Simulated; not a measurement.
## TiNi: the effect of functional

Crystal: TiNi.

```
Ni Ti
1.0
     2.69883    0.00000    0.00000
     0.00000    2.69883    0.00000
     0.00000    0.00000    3.53301
Ni Ti
1 1
Direct
  0.00000 0.00000 0.00000
  0.50000 0.50000 0.50000
```

The cell comes from a database or a generator and needn't be the stable form of this composition.

The cell isn't the ideal one: volume scaled by 0.96.

Alike in all runs:

| Item | Value |
| --- | --- |
| Program | unnamed code |
| Task | single point |
| Potentials or basis | all-electron LAPW, scalar-relativistic |
| Basis error allowed | 0.001 eV/atom |
| k mesh | 10 × 10 × 8 |
| Occupations | fermi-dirac, width 0.05 eV |
| Spin | collinear spin, ferromagnetic start |
| Starting moments | [1.0, 1.0] μB |

```csv
functional,cutoff,pressure (GPa),moment (μB)
LDA,276 eV (chosen from the basis error),-5.8,0.00
PBEsol,277 eV (chosen from the basis error),0.3,0.00
r2SCAN,277 eV (chosen from the basis error),?,?
```

Task: What does the run with functional r2SCAN give?

Result: Pressure 4.1 GPa; moment 0.47 μB.

Caveats: the starting moments weren't kept (some runs).

Wall-clock times with 2 atoms in the input: LDA single point, 24 s; PBEsol single point, 27 s; r2SCAN single point, 40 s. They ran on 2 threads of Arm Neoverse V2. The times give a sense of scale, and aren't a controlled comparison. The hosts were shared with other jobs. The program was a development build.
